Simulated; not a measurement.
AlN: B interstitial

Computed with DFT PBE, scalar-relativistic, plane waves, PAW. Run with 420 eV cutoff, 2×2×2 k-mesh, shifted by half a step, Gaussian smearing of 0.01 eV, collinear spin in charge 0, +2 alone.

Host crystal, relaxed:

```
CELL_PARAMETERS angstrom
0.00000 2.20159 2.20159
2.20159 0.00000 2.20159
2.20159 2.20159 0.00000
ATOMIC_POSITIONS crystal
Al 0.00000 0.00000 0.00000
N 0.75000 0.75000 0.75000
```

Supercell of 32 atoms, rows in host cell vectors: 1 1 -3; -3 1 1; 1 1 1. Atoms relax at the host's cell, keeping the symmetry that the supercell leaves at the site. The cell is small, so energies carry finite-size errors of tenths of an eV. The host's Kohn–Sham gap is 3.31 eV.

Defect: B interstitial, charge +1.

Command:

```bash
dft run input.yaml --threads 4 --pin off --max-ram 6144MiB --backend cpu --events-out ev --progress --plain --runs-dir out
```

The input:

```yaml
crystal:
  lattice:
    - [-4.4031742015, -4.4031742015, 4.4031742015]
    - [4.4031742015, -4.4031742015, -4.4031742015]
    - [4.4031742015, 4.4031742015, 4.4031742015]
  atoms:
    - { symbol: Al, position: [0.2542437647, 0.0, 0.7524522108] }
    - { symbol: Al, position: [0.0, 0.0, -0.0148957017] }
    - { symbol: Al, position: [0.4975477892, 0.7517915539, 0.7475477892] }
    - { symbol: Al, position: [0.2482084461, 0.7457562353, -0.0042437647] }
    - { symbol: Al, position: [0.0, 0.7351042983, 0.25] }
    - { symbol: Al, position: [0.7351042983, 0.0, 0.25] }
    - { symbol: Al, position: [0.5024522108, 0.0, 0.5042437647] }
    - { symbol: Al, position: [0.0, 0.2542437647, 0.7524522108] }
    - { symbol: Al, position: [0.7517915539, 0.4975477892, 0.7475477892] }
    - { symbol: Al, position: [0.4975477892, 0.4975477892, 0.0017915539] }
    - { symbol: Al, position: [0.2542437647, 0.5024522108, 0.25] }
    - { symbol: Al, position: [0.0, 0.5024522108, 0.5042437647] }
    - { symbol: Al, position: [0.7457562353, 0.7457562353, 0.4982084461] }
    - { symbol: Al, position: [0.7457562353, 0.2482084461, -0.0042437647] }
    - { symbol: Al, position: [0.5024522108, 0.2542437647, 0.25] }
    - { symbol: Al, position: [0.2648957017, 0.2648957017, 0.5148957017] }
    - { symbol: "N", position: [0.25, 0.75, 0.75] }
    - { symbol: "N", position: [0.0, 0.7415951772, -0.0084048228] }
    - { symbol: "N", position: [0.5075934056, 0.5075934056, 0.7575934056] }
    - { symbol: "N", position: [0.25, 0.5, 0.0] }
    - { symbol: "N", position: [0.0, 0.4924065944, 0.25] }
    - { symbol: "N", position: [0.7415951772, 0.7415951772, 0.25] }
    - { symbol: "N", position: [0.5, 0.75, 0.5] }
    - { symbol: "N", position: [0.0, 0.0, 0.7424065944] }
    - { symbol: "N", position: [0.75, 0.25, 0.75] }
    - { symbol: "N", position: [0.5, 0.25, 0.0] }
    - { symbol: "N", position: [0.2584048228, 0.2584048228, 0.25] }
    - { symbol: "N", position: [0.0, 0.2584048228, 0.5084048228] }
    - { symbol: "N", position: [0.75, 0.5, 0.5] }
    - { symbol: "N", position: [0.7415951772, 0.0, -0.0084048228] }
    - { symbol: "N", position: [0.4924065944, 0.0, 0.25] }
    - { symbol: "N", position: [0.2584048228, 0.0, 0.5084048228] }
    - { symbol: B, position: [0.0, 0.0, 0.25] }
  host:
    lattice:
      - [0.0, 2.2015871008, 2.2015871008]
      - [2.2015871008, 0.0, 2.2015871008]
      - [2.2015871008, 2.2015871008, 0.0]
    atoms:
      - { symbol: Al, position: [0.0, 0.0, 0.0] }
      - { symbol: "N", position: [0.75, 0.75, 0.75] }
total_charge: 1
basis:
  ecutwfc: 420
  xc_grid: 2
kpoints:
  mp_grid: { grid: [2, 2, 2], shift: [0.5, 0.5, 0.5] }
hamiltonian:
  xc: pbe
scf:
  occupations: { method: gaussian, width: 0.01 }
output:
  forces: true
  stress: false
  eigenvalues: true
  charged_corrections:
    defect_position: [0.0, 0.0, 0.25]
    epsilon: [[8.6591, 0.0, 0.0], [0.0, 8.6591, 0.0], [0.0, 0.0, 8.6591]]
  write_density: true
  write_potential: true
  elf: true
  volumetric_format: npy
relax:
  adjacent_minimum: "off"
  f_tol: 0.025
  max_steps: 45
```

From the output:

```
Warning: RAYON_NUM_THREADS=4 ignored (pool sized by the plan → 4); use --threads N
Crystal: 33 atoms, lattice volume = 341.474 Å³
Basis set: ecut = 420 eV, 6699 PW (Γ), exchange–correlation on 108×108×108 points (8 copies of the dense FFT grid, shifted against one another)
Bands: 98, of which v1, the nominal top of the filled ones, is band 65 counted from 1 (64 counted from 0)
Symmetry: 24 space group operations
Space group: I-43m (ITA 217), of the structure as read, at distance tolerance 7.0e-5 Å
k-points: 2 of 8 (time reversal used)
relax step   1: F+E_penalty+E_count = -14943.88500291 eV  Δ(F+E_penalty+E_count) = +0.000e0 eV  max|allowed force component| = 9.868e-1 eV/Å  Δτ_max = 0.0000 Å
relax step   2: F+E_penalty+E_count = -14944.09574870 eV  Δ(F+E_penalty+E_count) = -2.107e-1 eV  max|allowed force component| = 4.538e-1 eV/Å  Δτ_max = 0.0298 Å
relax step   3: F+E_penalty+E_count = -14944.13954300 eV  Δ(F+E_penalty+E_count) = -4.379e-2 eV  max|allowed force component| = 3.908e-2 eV/Å  Δτ_max = 0.0229 Å
relax step   4: F+E_penalty+E_count = -14944.13984974 eV  Δ(F+E_penalty+E_count) = -3.067e-4 eV  max|allowed force component| = 4.214e-3 eV/Å  Δτ_max = 0.0018 Å
SCF converged after 6 iterations
Free energy (F): -14944.139850 eV
E sigma→0 (E₀):  -14944.139850 eV
Fermi energy:    9.883178 eV
```

The relaxation gained 0.25 eV in 4 steps. The run took about 50 core-seconds.